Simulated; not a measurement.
**Energy ranking of YAl₂N₃ structures**

Method: DFT PBE, scalar-relativistic, plane waves, PAW. Settings: cutoff 420 eV, Γ-centred meshes spaced at most about 0.3 Å⁻¹, and about 0.25 Å⁻¹ or finer for metals (2π included), Gaussian smearing. Spin is collinear in cells that carry moments; the others ran without spin or lost their moments.

Formation energies are uncorrected and refer to the elements' standard structures at the same level (N₂ as a molecule).

All energies are static (0 K, no zero-point motion). The comparison covers the computed candidates alone. Kohn–Sham gaps at this level usually fall short of measured ones. Another magnetic order may lie lower.

Invented guesses and database cells were relaxed alike, and ends that match in structure, energy and magnetic state were merged. ΔE counts from the first row. Coordination counts N atoms around Al and Y (those within 1.25 times the shortest such distance or 1.15 times the sum of covalent radii; a plus sign parts nearer from farther groups; the shortest distance is added where it is long for a bond; a slash parts the counts of unlike sites). The ends were matched against large subsets of the Crystallography Open Database and the Materials Project, so a missing match doesn't prove that a structure is unreported.

```tsv
#	reached from	type and space group	atoms	Å³/atom	coordination	ΔE (meV/atom)	gap on mesh (eV)	moments	in databases
1	a Materials Project cell	Cmc2_1 (No. 36)	12	12.6	Y 4+1, Al 4	0	2.29	none	Materials Project
2	a relaxed cell, shaken at random and relaxed again	Cmc2_1 (No. 36)	12	12.7	Y 4+1, Al 4	71	2.69	none	no match
3	Y and Al ordered on zinc blende sites	I-4m2 (No. 119)	6	12.9	Y 4, Al 4	189	1.79	none	no match
4	Y and Al ordered on wurtzite sites	P6_3mc (No. 186)	12	13.0	Y 3+1, Al 4	197	2.25	none	no match
5	Y and Al ordered on zinc blende sites	P3m1 (No. 156)	6	13.0	Y 4, Al 4	235	2.11	none	no match
6	Y and Al ordered on rock salt sites	P-3m1 (No. 164)	6	10.5	Y 6, Al 6	273	0.65	none	no match
7	Y and Al ordered on rock salt sites	I4/mmm (No. 139)	6	11.1	Y 6, Al 1+5	359	0.94	none	no match
8	random cell	P6/mmm (No. 191)	6	10.9	Y 6, Al 6	953	0.00	none	no match
9	random cell	R-3m (No. 166)	6	17.5	Y 6, Al 3	1058	0.00	none	no match
10	random cell	P4/mmm (No. 123)	6	12.3	Y 4, Al 1+4	1287	0.00	none	no match
11	random cell	I4/mmm (No. 139)	6	16.8	Y 10+4 from 3.2 Å, Al 2	2292	0.00	parallel, 0.7 μB, with smaller opposite ones on Y	no match
12	random cell	P-6m2 (No. 187)	6	18.4	Y 6, Al 3 from 2.3 Å/6 from 2.5 Å	2686	0.00	none	no match
```

The lowest: Space group Cmc2_1 (No. 36), orthorhombic, a = 10.182 Å, b = 5.780 Å, c = 5.154 Å. Y has 4 N at 2.27–2.41 Å, 1 N at 2.74 Å, 8 Al at 3.14–3.34 Å, 2 Y at 3.40 Å, 1 N at 3.46 Å and 2 Al at 3.53 Å; Al is surrounded by 4 N at 1.89–1.95 Å, 4 Y at 3.14–3.34 Å, 6 Al at 3.15–3.27 Å, 1 N at 3.28 Å and 1 Y at 3.53 Å; around N on a site of symmetry 1 lie 3 Al at 1.89–1.90 Å and 1 Y at 2.27 Å; around N on a site of symmetry m lie 2 Al at 1.95 Å, 2 Y at 2.33–2.41 Å and 1 Y at 2.74 Å. Its energy over the elements is −1.386 eV/atom. A negative formation energy is needed for stability but isn't enough: competing phases decide. Materials Project cells can be hypothetical, and an observed structure of this formula, if there is one, may be missing.

```
Y Al N
1.0
     5.09117   -2.89000    0.00000
     5.09117    2.89000    0.00000
     0.00000    0.00000    5.15408
Y Al N
2 4 6
Direct
  0.30774 0.69226 0.96486
  0.69226 0.30774 0.46486
  0.00999 0.34056 0.98966
  0.65944 0.99001 0.98966
  0.99001 0.65944 0.48966
  0.34056 0.00999 0.48966
  0.05462 0.33166 0.35540
  0.66834 0.94538 0.35540
  0.94538 0.66834 0.85540
  0.33166 0.05462 0.85540
  0.29100 0.70900 0.43303
  0.70900 0.29100 0.93303
```

The second: Space group Cmc2_1 (No. 36), orthorhombic, a = 3.313 Å, b = 17.476 Å, c = 5.269 Å. Y has 2 N at 2.18 Å, 2 N at 2.37–2.39 Å, 1 N at 2.91 Å, 10 Al at 3.09–3.44 Å, 2 Y at 3.31 Å and 2 N at 3.39 Å; Al on its first site is surrounded by 4 N at 1.89–1.96 Å, 4 Y at 3.09–3.33 Å and 8 Al at 3.30–3.32 Å; around Al on its second site lie 4 N at 1.88–1.95 Å, 2 Y at 3.20 Å, 6 Al at 3.24–3.31 Å, 1 N at 3.38 Å and 4 Y at 3.42–3.44 Å; N on its first site has 3 Al at 1.89–1.96 Å and 1 Y at 2.39 Å; 2 more sites not described. Counting N atoms around Al and Y, the first and the second both have Y 4+1, Al 4. Shaken at random and relaxed again, row 8 falls into row 2, 0.88 eV/atom lower, so it is a saddle point or a shallow minimum. Cells without such a test can be saddle points. Some types were kept out of the candidates beforehand, so the set may lack a known form.
